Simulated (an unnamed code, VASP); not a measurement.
Given: the input of a run of the unnamed code on CdSe.

The input input.yaml:

```yaml
crystal:
  lattice:
    - [0.0, 3.0075950161, 3.0075950161]
    - [3.0075950161, 0.0, 3.0075950161]
    - [3.0075950161, 3.0075950161, 0.0]
  atoms:
    - { symbol: Cd, position: [0.0, 0.0, 0.0] }
    - { symbol: Se, position: [0.25, 0.25, 0.25] }
hamiltonian:
  xc: r2scan
  pseudopotentials: { kind: paw }
kpoints:
  mp_grid: { grid: [8, 8, 8] }
scf:
  occupations: { method: fermi_dirac, width: 0.05 }
output:
  forces: true
  stress: true
  eigenvalues: true
```

Potentials or basis: unnamed-code PAW.

Command:

```bash
$ dft run input.yaml --threads 2 --pin off --max-ram 5120MiB --backend cpu --events-out ev --progress --plain --runs-dir out
```

Question: Set up the same calculation for VASP 6.6.1. Potentials there: VASP PAW PBE potentials, release 64 (Cd, Se).

Answer: As run (the cutoff follows the program's own potentials):

The input INCAR:

```
SYSTEM = CdSe
ALGO     = Normal         ! electronic algorithm
EDIFF    = 1E-6           ! SCF threshold, eV
ENCUT    = 520            ! plane-wave cutoff, eV
ISIF     = 2              ! what is computed and relaxed
ISMEAR   = -1             ! smearing method
LASPH    = .TRUE.         ! aspherical terms in the spheres
LCHARG   = .FALSE.        ! write CHGCAR
LMIXTAU  = .TRUE.       
LREAL    = .FALSE.        ! projectors in reciprocal space
LWAVE    = .FALSE.        ! write WAVECAR
METAGGA  = R2SCAN         ! meta-GGA
NELM     = 100            ! most SCF steps
PREC     = Accurate       ! precision mode
SIGMA    = 0.05           ! smearing width, eV
```

Contents of KPOINTS:

```
k-points
0
G
  8 8 8
  0 0 0
```

POSCAR

```
CdSe
1.0
    0.0000000000      3.0075950161      3.0075950161
    3.0075950161      0.0000000000      3.0075950161
    3.0075950161      3.0075950161      0.0000000000
Cd Se
1 1
Direct
    0.0000000000      0.0000000000      0.0000000000
    0.2500000000      0.2500000000      0.2500000000
```

Potentials or basis: VASP PAW PBE potentials, release 64 (Cd, Se).

Command:

```bash
$ cat potpaw_PBE.64/Cd/POTCAR potpaw_PBE.64/Se/POTCAR > POTCAR
$ mpirun -np 1 vasp_std > vasp.out
```

Both were run:

|  | VASP | unnamed code | unnamed code less VASP |
| --- | --- | --- | --- |
| gap on the k mesh at the Fermi level (eV) | 1.16 | 1.17 | +0.008 |
| least direct gap on the mesh (eV) | 1.16 | 1.17 | +0.008 |
| pressure (GPa) | 3.8 | 3.4 | -0.32 |

The functional is the same, so the differences come from potentials, cutoffs and numerics. The two sets of potentials don't hold the same shells in valence.

Caveats: the PAW data sets were made with another functional, which shifts forces and pressure a little (VASP); the PAW data sets come from PBE, with cores solved anew for the run's functional, which leaves a small shift of forces and pressure (unnamed code).

How long it took:

- unnamed code: 4.2 s of wall time on 2 threads of an Arm Neoverse V1, started by `dft run input.yaml --threads 2 --pin off --max-ram 5120MiB --backend cpu --events-out ev --progress --plain --runs-dir out`.

Each run was timed once on a host shared with other jobs, which can slow it. A time includes anything else that the run computed. The unnamed code was a development build. These times show the scale of the cost.
